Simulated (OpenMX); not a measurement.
# KI (Fm-3m) in OpenMX: further runs, part 2 of 2

OpenMX 3.8.5.

### Step 3. Single point, PBE, 44.09 Å³/atom

The input, KI.dat:

```
System.CurrrentDirectory             ./
System.Name                          KI
DATA.PATH                            ./DFT_DATA13
level.of.stdout                      1
level.of.fileout                     0
Species.Number                       2
<Definition.of.Atomic.Species
  I   I7.0-s3p2d2            I_PBE13
  K   K10.0-s3p2             K_PBE13
Definition.of.Atomic.Species>

Atoms.Number                         2
Atoms.SpeciesAndCoordinates.Unit     FRAC
<Atoms.SpeciesAndCoordinates
    1  I     0.5000000000    0.5000000000    0.5000000000   3.500  3.500
    2  K     0.0000000000    0.0000000000    0.0000000000   4.500  4.500
Atoms.SpeciesAndCoordinates>

Atoms.UnitVectors.Unit               Ang
<Atoms.UnitVectors
     0.0000000000    3.5327750000    3.5327750000
     3.5327750000    0.0000000000    3.5327750000
     3.5327750000    3.5327750000    0.0000000000
Atoms.UnitVectors>

scf.XcType                           GGA-PBE
scf.SpinPolarization                 off
scf.ElectronicTemperature            580.226
scf.energycutoff                     300.0
scf.maxIter                          100
scf.EigenvalueSolver                 band
scf.Kgrid                            7 7 7
scf.Mixing.Type                      rmm-diisk
scf.Init.Mixing.Weight               0.05
scf.Min.Mixing.Weight                0.001
scf.Max.Mixing.Weight                0.3
scf.Mixing.History                   25
scf.Mixing.StartPulay                8
scf.criterion                        1.0e-8
MD.Type                              nomd
```

Potentials or basis: OpenMX 2013 PBE set, I7.0-s3p2d2, K10.0-s3p2, fixed grid of 42 × 42 × 42 points.

Run with:

```bash
$ openmx KI.dat -nt 1 > KI.std
```

It converged, with:

```yaml
Free_energy: -1147.5536 eV
Band_gap_on_the_k_mesh: 3.99 eV, direct
Mulliken_charges: I -0.29; K +0.29 e
```

Caveat: Mulliken charges move with the basis; spin-orbit coupling is left out, which moves the levels of the heavy elements; an odd mesh through Γ misses points on the zone boundary, where band edges often lie; the basis of atomic orbitals isn't converged, which shifts pressures, moduli and gaps.

### Step 4. Single point, PBE, 43.21 Å³/atom (volume scaled by 0.98)

KI.dat, as its differences from that of step 3:

```diff
@@ -20,5 +20,5 @@
 <Atoms.UnitVectors
-     0.0000000000    3.5327750000    3.5327750000
-     3.5327750000    0.0000000000    3.5327750000
-     3.5327750000    3.5327750000    0.0000000000
+     0.0000000000    3.5090643863    3.5090643863
+     3.5090643863    0.0000000000    3.5090643863
+     3.5090643863    3.5090643863    0.0000000000
 Atoms.UnitVectors>
@@ -28,3 +28,2 @@
 scf.ElectronicTemperature            580.226
-scf.energycutoff                     300.0
 scf.maxIter                          100
@@ -40 +39,3 @@
 MD.Type                              nomd
+scf.Ngrid                            42 42 42
+scf.energycutoff                     300.0
```

Run with:

```bash
$ openmx KI.dat -nt 1 > KI.std
```

The run converged. Its results:

* Free energy: -1147.5362 eV
* Band gap on the k mesh: 4.04 eV, direct
* Mulliken charges: I -0.28; K +0.28 e

Caveat: Mulliken charges move with the basis; spin-orbit coupling is left out, which moves the levels of the heavy elements; an odd mesh through Γ misses points on the zone boundary, where band edges often lie; the basis of atomic orbitals isn't converged, which shifts pressures, moduli and gaps.

### Step 5. Single point, PBE, 44.97 Å³/atom (volume scaled by 1.02)

KI.dat, as its differences from that of step 4:

```diff
@@ -20,5 +20,5 @@
 <Atoms.UnitVectors
-     0.0000000000    3.5090643863    3.5090643863
-     3.5090643863    0.0000000000    3.5090643863
-     3.5090643863    3.5090643863    0.0000000000
+     0.0000000000    3.5561715428    3.5561715428
+     3.5561715428    0.0000000000    3.5561715428
+     3.5561715428    3.5561715428    0.0000000000
 Atoms.UnitVectors>
```

Run with:

```bash
$ openmx KI.dat -nt 1 > KI.std
```

Results (log left out):

```
Free energy            : -1147.5670 eV
Band gap on the k mesh : 3.95 eV, direct
Mulliken charges       : I -0.29; K +0.29 e
```

Caveat: Mulliken charges move with the basis; spin-orbit coupling is left out, which moves the levels of the heavy elements; an odd mesh through Γ misses points on the zone boundary, where band edges often lie; the basis of atomic orbitals isn't converged, which shifts pressures, moduli and gaps.

### Step 6. Single point, PBE, 42.33 Å³/atom (volume scaled by 0.96)

KI.dat, as its differences from that of step 5:

```diff
@@ -20,5 +20,5 @@
 <Atoms.UnitVectors
-     0.0000000000    3.5561715428    3.5561715428
-     3.5561715428    0.0000000000    3.5561715428
-     3.5561715428    3.5561715428    0.0000000000
+     0.0000000000    3.4850289444    3.4850289444
+     3.4850289444    0.0000000000    3.4850289444
+     3.4850289444    3.4850289444    0.0000000000
 Atoms.UnitVectors>
```

Potentials or basis: OpenMX 2013 PBE set, I7.0-s3p2d2, K10.0-s3p2, fixed grid of 42 × 42 × 42 points.

Run with:

```bash
$ openmx KI.dat -nt 1 > KI.std
```

It converged, with:

* Free energy: -1147.5145 eV
* Band gap on the k mesh: 4.08 eV, direct
* Mulliken charges: I -0.28; K +0.28 e

Caveat: Mulliken charges move with the basis; spin-orbit coupling is left out, which moves the levels of the heavy elements; an odd mesh through Γ misses points on the zone boundary, where band edges often lie; the basis of atomic orbitals isn't converged, which shifts pressures, moduli and gaps.

### Step 7. Single point, PBE, 45.85 Å³/atom (volume scaled by 1.04)

KI.dat, as its differences from that of step 6:

```diff
@@ -20,5 +20,5 @@
 <Atoms.UnitVectors
-     0.0000000000    3.4850289444    3.4850289444
-     3.4850289444    0.0000000000    3.4850289444
-     3.4850289444    3.4850289444    0.0000000000
+     0.0000000000    3.5792642128    3.5792642128
+     3.5792642128    0.0000000000    3.5792642128
+     3.5792642128    3.5792642128    0.0000000000
 Atoms.UnitVectors>
```

Run with:

```bash
$ openmx KI.dat -nt 1 > KI.std
```

It converged, with:

```yaml
Free_energy: -1147.5765 eV
Band_gap_on_the_k_mesh: 3.91 eV, direct
Mulliken_charges: I -0.30; K +0.30 e
```

Caveat: Mulliken charges move with the basis; spin-orbit coupling is left out, which moves the levels of the heavy elements; an odd mesh through Γ misses points on the zone boundary, where band edges often lie; the basis of atomic orbitals isn't converged, which shifts pressures, moduli and gaps.

### Step 8. Single point, PBE, 41.45 Å³/atom (volume scaled by 0.94)

KI.dat, as its differences from that of step 7:

```diff
@@ -20,5 +20,5 @@
 <Atoms.UnitVectors
-     0.0000000000    3.5792642128    3.5792642128
-     3.5792642128    0.0000000000    3.5792642128
-     3.5792642128    3.5792642128    0.0000000000
+     0.0000000000    3.4606573152    3.4606573152
+     3.4606573152    0.0000000000    3.4606573152
+     3.4606573152    3.4606573152    0.0000000000
 Atoms.UnitVectors>
```

Run with:

```bash
$ openmx KI.dat -nt 1 > KI.std
```

The run converged. Its results:

| Item | Value |
| --- | --- |
| Free energy | -1147.4878 eV |
| Band gap on the k mesh | 4.13 eV, direct |
| Mulliken charges | I -0.28; K +0.28 e |

Caveat: Mulliken charges move with the basis; spin-orbit coupling is left out, which moves the levels of the heavy elements; the basis of atomic orbitals isn't converged, which shifts pressures, moduli and gaps.

### Step 9. Single point, PBE, 46.74 Å³/atom (volume scaled by 1.06)

KI.dat, as its differences from that of step 8:

```diff
@@ -20,5 +20,5 @@
 <Atoms.UnitVectors
-     0.0000000000    3.4606573152    3.4606573152
-     3.4606573152    0.0000000000    3.4606573152
-     3.4606573152    3.4606573152    0.0000000000
+     0.0000000000    3.6020626887    3.6020626887
+     3.6020626887    0.0000000000    3.6020626887
+     3.6020626887    3.6020626887    0.0000000000
 Atoms.UnitVectors>
```

Potentials or basis: OpenMX 2013 PBE set, I7.0-s3p2d2, K10.0-s3p2, fixed grid of 42 × 42 × 42 points.

Run with:

```bash
$ openmx KI.dat -nt 1 > KI.std
```

Results (log left out):

| Quantity | Value |
| --- | --- |
| Free energy | -1147.5828 eV |
| Band gap on the k mesh | 3.88 eV, direct |
| Mulliken charges | I -0.30; K +0.30 e |

Caveat: Mulliken charges move with the basis; spin-orbit coupling is left out, which moves the levels of the heavy elements; an odd mesh through Γ misses points on the zone boundary, where band edges often lie; the basis of atomic orbitals isn't converged, which shifts pressures, moduli and gaps.

### Step 10. Equation of state, PBE

No new run: the results of the series are fitted here.

Results (log left out):

| Property | Result |
| --- | --- |
| Equilibrium volume | 48.14 Å³/atom (rough: see the caveat) |
| Bulk modulus | 13.4 GPa (rough) |

Energy against volume, from the lowest point:
```
volume (Å³/atom)  energy (meV/atom)
          41.445              47.47
          42.327              34.14
          43.209              23.28
          44.091              14.59
          44.973               7.90
          45.854               3.13
          46.736               0.00
```

Caveat: the minimum lies near or beyond the end of the volumes run; volumes in these bases differ from converged ones by about 1 %, for some elements by several; the basis of atomic orbitals isn't converged, which shifts pressures, moduli and gaps. Spin-orbit coupling is left out, which matters for the levels of I.

### Step 11. Against experiment

Step 2. Against the measured gap of KI, 6.32 eV (a printed reference work, monograph), the calculated 3.99 eV is off by -2.33 eV. Spin-orbit coupling on I is left out. The value is that of PBE in an atomic basis (OpenMX 2013 PBE set, I7.0-s3p2d2, K10.0-s3p2, grid cutoff 300 Ry), whose error adds to the functional's,, without temperature or zero-point motion. Semilocal functionals fall short of measured gaps as a rule.
